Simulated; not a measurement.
Runs of the program on MnRh. It takes space group Pm-3m (No. 221, cubic). The conventional cell has a = 3.044 Å, b = 3.044 Å, c = 3.044 Å, α = 90.00°, β = 90.00°, γ = 90.00°. Rh (site symmetry m-3m) has 8 Mn at 2.64 Å as nearest neighbours. Around Mn (site symmetry m-3m) lie 8 Rh at 2.64 Å.

```tsv
task	level	cell	gap on the mesh (eV)	pressure (GPa)	moment (μB)	relaxed volume (Å³/atom)
single point	PBE0	as given	none	-0.7	4.00	-
single point	B3LYP	as given	none	(b)	4.00	-
single point	PBEsol0	as given	none	-6.5	4.00	-
relaxation of cell and atoms	B3LYP	relaxed	none	0.0	4.00	(a)
relaxation of cell and atoms	PBE0	relaxed	none	0.0	4.00	14.04
```

Alike in all rows: potentials or basis built-in PAW; spin collinear, ferromagnetic start; k mesh 5 × 5 × 5; cutoff (eV) 420; smearing fermi-dirac 0.05 eV; the mesh is coarse, so values aren't converged.

Problem. Fill in the values left out.

Solution. (a) 14.54; (b) 5.0.

Caveats: all runs use coarse meshes; the magnetic or orbital state may not be the lowest; the PAW data sets come from PBE, with cores solved anew for the run's functional, which leaves a small shift of forces and pressure; the thresholds are loose for stress (some runs); the plane-wave basis is chosen anew once the cell has moved, so the energies of steps on either side of that aren't comparable (some runs).

A k mesh can miss the band edges, and the runs leave out spin-orbit coupling on Rh.

A gap of «none» marks a metal or a gap under the smearing width.

Wall times with 2 atoms in the input: B3LYP single point, 24 s; PBE0 single point, 26 s; PBEsol0 single point, 32 s; PBE0 cell relaxation, 74 s; B3LYP cell relaxation, 2 min. They ran on one NVIDIA H100 GPU, with 2 threads of AMD EPYC 7R13 (Zen 3). This isn't a like-for-like benchmark. The hosts were shared, and the program was a development build.
